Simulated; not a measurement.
COS on a (111) slab of TaN (Fm-3m (No. 225)), 6 planes, outer planes N (top) and Ta (bottom), 1 a cell of 33.3 Å², relaxed and still whole (its atoms last):

```yaml
crystal:
  lattice:
    - [6.20149, 0.00000, 0.00000]
    - [-3.10075, 5.37065, 0.00000]
    - [0.00000, 0.00000, 25.10487]
  atoms:
    - { symbol: Ta, position: [0.16667, 0.33333, 0.31866] }
    - { symbol: Ta, position: [0.16667, 0.83333, 0.31866] }
    - { symbol: Ta, position: [0.66667, 0.33333, 0.31866] }
    - { symbol: Ta, position: [0.66667, 0.83333, 0.31866] }
    - { symbol: N, position: [0.33333, 0.16667, 0.36909] }
    - { symbol: N, position: [0.33333, 0.66667, 0.36909] }
    - { symbol: N, position: [0.83333, 0.16667, 0.36909] }
    - { symbol: N, position: [0.83333, 0.66667, 0.36909] }
    - { symbol: Ta, position: [0.50000, 0.50000, 0.41951] }
    - { symbol: Ta, position: [0.50000, 0.00000, 0.41951] }
    - { symbol: Ta, position: [0.00000, 0.50000, 0.41951] }
    - { symbol: Ta, position: [0.00000, 0.00000, 0.41951] }
    - { symbol: N, position: [0.67813, 0.32196, 0.47023] }
    - { symbol: N, position: [0.65573, 0.84500, 0.46996] }
    - { symbol: N, position: [0.15497, 0.34430, 0.46995] }
    - { symbol: N, position: [0.17685, 0.82302, 0.46999] }
    - { symbol: Ta, position: [0.82341, 0.67367, 0.51683] }
    - { symbol: Ta, position: [0.82617, 0.17375, 0.53395] }
    - { symbol: Ta, position: [0.32627, 0.67366, 0.53340] }
    - { symbol: Ta, position: [0.32630, 0.17649, 0.51676] }
    - { symbol: N, position: [0.99360, 0.50780, 0.56390] }
    - { symbol: N, position: [0.99732, 0.00263, 0.55891] }
    - { symbol: N, position: [0.49642, 0.50357, 0.55982] }
    - { symbol: N, position: [0.49217, 0.00632, 0.56390] }
    - { symbol: O, position: [0.11060, 0.88856, 0.67783] }
    - { symbol: C, position: [0.00273, 0.99758, 0.68103] }
    - { symbol: S, position: [0.85793, 0.14393, 0.68535] }
```

Computed with an electronic-structure code, DFT PBE+D3(BJ), scalar-relativistic, plane waves, PAW. Plane waves to 420 eV, a k mesh through Γ of 4×4×1 on the computed 27-atom cell and Gaussian smearing (0.10 eV); no spin polarisation. The cell repeats along c with a dipole correction in the vacuum.

It binds with 0.66 eV a molecule against the clean slab and the free molecule (no zero-point or thermal terms); its shortest contact is C–N 3.07 Å. Take first-order desorption with no barrier to adsorption, no reaction on the face and an assumed prefactor of 10^13 s⁻¹.

(1) How long does a molecule stay at 573 K?

(2) Where does its peak lie in a desorption experiment heated at 5 K/s?

(3) Is this physisorption or chemisorption?

The molecule may also break up before it leaves, which wasn't tried.

## Answers

(1) τ = ν⁻¹·exp(E/k_BT) with k_BT = 0.0494 eV: E/k_BT = 13.4, so τ ≈ 6×10^-8 s. At about one hit a site a second (10⁻⁶ mbar) the coverage is near τ × 1 s⁻¹, so a layer needs roughly 2×10^1 mbar.

(2) The peak obeys E/(k_B·T_p²) = (ν/β)·exp(−E/k_BT_p). Solving gives T_p ≈ 252 K (E/k_BT_p = 30.4). An error of 0.1 eV in E moves it by about 38 K, and larger molecules have larger prefactors, which lowers it.

(3) The tightest contact, S–Ta 3.82 Å, is 1.39 times the sum of covalent radii, and deformation and lateral interaction add up to -0.34 eV; about 0.01 e cross the plane between them. This is physisorption.

The reference crystal is the rock-salt form of TaN, which isn't its usual structure.

Wall times, where recorded: PBE+D3(BJ) cell relaxation (2 atoms), 6.8 s; PBE+D3(BJ) single point (3 runs, 3 to 27 atoms), 3.6 to 46 s each; PBE+D3(BJ) relaxation (4 runs, 3 to 27 atoms), 15 s to 12 min each. They ran on 4 threads of Arm Neoverse V1. Launch command of the longest: `dft run input.yaml --threads 4 --pin off --max-ram 10240MiB --backend cpu --events-out ev --progress --plain --runs-dir out`. Each time covers all that its run computed. The hosts were shared with other jobs. The program was a development build.
